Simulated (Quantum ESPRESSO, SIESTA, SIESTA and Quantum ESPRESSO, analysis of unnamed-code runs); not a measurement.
# BP (F-43m):V_P, a ladder of methods on one cell (SIESTA and Quantum ESPRESSO)

Question: at which Fermi levels does V_P in BP (F-43m) change its charge, and how much of the answer depends on the basis, the mesh and the program? The model is a cell of 54 host atoms with 1 P taken out.

Program: SIESTA and Quantum ESPRESSO. Level of theory: SIESTA numerical-orbital DFT, PBEsol, DZP basis, PseudoDojo 0.4.1 potentials converted to PSML; charged supercells in a uniform background, point-charge correction with alignment at far sites. Results are calculated unless marked as measured.

## Step 1: The starting structure

The cell holds 53 atoms: 27 B and 26 P. Cell: a = 9.661 Å, b = 9.661 Å, c = 9.661 Å, α = 60.0°, β = 60.0°, γ = 60.0°. It derives from BP (space group F-43m). Nearest the centre at fractional (0.250, 0.583, 0.583): B34 at 1.97 Å, B28 at 1.97 Å, B32 at 1.97 Å, B16 at 1.97 Å, P27 at 3.22 Å, P4 at 3.22 Å, P45 at 3.22 Å, P8 at 3.22 Å.

Coordinates:

```
CELL_PARAMETERS angstrom
-0.00001 6.83135 6.83135
6.83135 -0.00001 6.83135
6.83135 6.83135 -0.00001
ATOMIC_POSITIONS crystal
B 0.00000 0.00000 0.00000
P 0.25000 0.25000 0.25000
B 0.00000 0.00000 0.33333
P 0.25000 0.25000 0.58333
B 0.00000 0.00000 0.66667
P 0.25000 0.25000 0.91667
B 0.00000 0.33333 0.00000
P 0.25000 0.58333 0.25000
B 0.00000 0.33333 0.33333
B 0.00000 0.33333 0.66667
P 0.25000 0.58333 0.91667
B 0.00000 0.66667 0.00000
P 0.25000 0.91667 0.25000
B 0.00000 0.66667 0.33333
P 0.25000 0.91667 0.58333
B 0.00000 0.66667 0.66667
P 0.25000 0.91667 0.91667
B 0.33333 0.00000 0.00000
P 0.58333 0.25000 0.25000
B 0.33333 0.00000 0.33333
P 0.58333 0.25000 0.58333
B 0.33333 0.00000 0.66667
P 0.58333 0.25000 0.91667
B 0.33333 0.33333 0.00000
P 0.58333 0.58333 0.25000
B 0.33333 0.33333 0.33333
P 0.58333 0.58333 0.58333
B 0.33333 0.33333 0.66667
P 0.58333 0.58333 0.91667
B 0.33333 0.66667 0.00000
P 0.58333 0.91667 0.25000
B 0.33333 0.66667 0.33333
P 0.58333 0.91667 0.58333
B 0.33333 0.66667 0.66667
P 0.58333 0.91667 0.91667
B 0.66667 0.00000 0.00000
P 0.91667 0.25000 0.25000
B 0.66667 0.00000 0.33333
P 0.91667 0.25000 0.58333
B 0.66667 0.00000 0.66667
P 0.91667 0.25000 0.91667
B 0.66667 0.33333 0.00000
P 0.91667 0.58333 0.25000
B 0.66667 0.33333 0.33333
P 0.91667 0.58333 0.58333
B 0.66667 0.33333 0.66667
P 0.91667 0.58333 0.91667
B 0.66667 0.66667 0.00000
P 0.91667 0.91667 0.25000
B 0.66667 0.66667 0.33333
P 0.91667 0.91667 0.58333
B 0.66667 0.66667 0.66667
P 0.91667 0.91667 0.91667
```

Screening for the image-charge correction: ε∞ = 9.44, ε0 = 9.57, from a response run on this crystal (DFPT, PBEsol, Quantum ESPRESSO) at that run's own cell.

The cell's shortest repeat is 9.7 Å.

The primitive cell was relaxed at this level beforehand, to 23.61 Å³.

The defect-free supercell was relaxed beforehand, from displaced atoms: they ended at most 0.01 Å from the sites they started about, so the symmetric structure holds.

## Step 2: Band edges

Levels are counted from the valence top, which comes from the unit cell, dense mesh; the energy of the host comes from the defect-free supercell at the defects' own k-points, so that the host's part of the sampling error cancels.

host.fdf

```
SystemName                      BP
SystemLabel                     host
NumberOfSpecies                 2
NumberOfAtoms                   2
%block ChemicalSpeciesLabel
  1    5 B
  2   15 P
%endblock ChemicalSpeciesLabel
LatticeConstant                 1.0 Ang
%block LatticeVectors
    -0.000003000     2.277117000     2.277117000
     2.277117000    -0.000003000     2.277117000
     2.277117000     2.277117000    -0.000003000
%endblock LatticeVectors
AtomicCoordinatesFormat         Fractional
%block AtomicCoordinatesAndAtomicSpecies
    -0.000003733    -0.000003733    -0.000003733  1
     0.750003678     0.750003678     0.750003678  2
%endblock AtomicCoordinatesAndAtomicSpecies
%block kgrid.MonkhorstPack
   12   0   0  0.00
    0  12   0  0.00
    0   0  12  0.00
%endblock kgrid.MonkhorstPack
XC.Functional                   GGA
XC.Authors                      PBEsol
PAO.BasisSize                   DZP
PAO.EnergyShift                 0.005 Ry
Mesh.Cutoff                     300 Ry
OccupationFunction              FD
ElectronicTemperature           0.01 eV
MaxSCFIterations                150
SCF.MustConverge                true
SCF.Mixer.Method                Pulay
SCF.Mixer.Weight                0.2
SCF.Mixer.History               10
SCF.DM.Tolerance                1.0e-4
SCF.H.Tolerance                 1.0e-3 eV
WriteForces                     true
Charge.Mulliken                 end
```

Command:

```console
> OMP_NUM_THREADS=1 siesta host.fdf > host.out
```

Log:

```text
Version         : 5.4.2

                           ***********************
                           *  WELCOME TO SIESTA  *
                           ***********************

[...]
reinit: Reading from file host.fdf

reinit: -----------------------------------------------------------------------
reinit: System Name: BP
reinit: -----------------------------------------------------------------------
reinit: System Label: host
reinit: -----------------------------------------------------------------------

initatom: Reading input for the pseudopotentials and atomic orbitals ----------
Species number:   1 Atomic number:    5 Label: B
Species number:   2 Atomic number:   15 Label: P

[... pseudopotential checks and orbital generation ...]

prinput: Basis input

PAO.BasisType split

%block ChemicalSpeciesLabel
    1    5 B                       # Species index, atomic number, species label
    2   15 P                       # Species index, atomic number, species label
%endblock ChemicalSpeciesLabel

%block PAO.Basis                 # Define Basis set
# WARNING: This information might be incomplete!
[...]
(Free)E + p*V (eV/cell)     -268.8399
Target enthalpy (eV/cell)     -268.8331
[...]
siesta: Final energy (eV):
siesta:  Band Struct. =     -95.648576
siesta:       Kinetic =     123.568275
siesta:       Hartree =      16.654660
siesta:         Exch. =     -78.793636
siesta:         Corr. =     -10.728831
siesta:   Exch.-corr. =     -89.522468
siesta:  Ion-electron =    -151.401772
siesta:       Ion-ion =    -168.131831
siesta:         Total =    -268.833135
siesta:         Fermi =      -4.924779
[...]
siesta: Stress tensor (static) (eV/Ang**3):
siesta:     0.000284   -0.000013   -0.000013
siesta:    -0.000013    0.000284   -0.000013
siesta:    -0.000013   -0.000013    0.000284
[...]
siesta: Cell volume =         23.614942 Ang**3
[...]
siesta: Pressure (static):
siesta:                Solid            Molecule  Units
siesta:          -0.00000310         -0.00000195  Ry/Bohr**3
siesta:          -0.00028447         -0.00017932  eV/Ang**3
siesta:          -0.45577181         -0.28729665  kBar
[...]
mulliken: Qtot =        8.000

Mulliken Atomic Populations:
Atom #   charge [q] valence [e]  Species
     1    -0.480469    3.480469  B
     2     0.480469    4.519531  P
 Total     0.000000

Job completed
```

The job ended after 21 s (1 MPI rank of Arm Neoverse V2, shared host; peak memory 0.19 GiB).

The gap at this level is 1.15 eV.

Test of the sampling: at one point at (¼, ¼, ¼) the host's energy lies 152 meV an atom above its value on the primitive cell's dense mesh, too far, so all defect runs take a 2×2×2 mesh.

[end of part 1 of 6]

[Logs are printed without paths, hosts, clocks, repeated set-up lines and the standing remarks that a program may print on its own settings, such as how far it seeks lower states.]

[Hosts, paths, dates, database ids (printed as entryN), source tags and the programs' standing remarks are cut or masked in the printed files.]

[For some hosts the program warned that the k-mesh of the response run may be too coarse for force constants and the static dielectric constant; such warnings are not shown here.]

[Charge tables in the logs are Mulliken or Hirshfeld populations, whose sizes and signs can differ; where basis functions stand at a vacancy, SIESTA counts their charge against the missing atom's valence.]

[In relaxation paths of CP2K, step 0 can be the structure after the first move, since the trajectory file begins there, and the last row can be the final structure solved once more.]

[This study's Quantum ESPRESSO runs used version 7.5.]
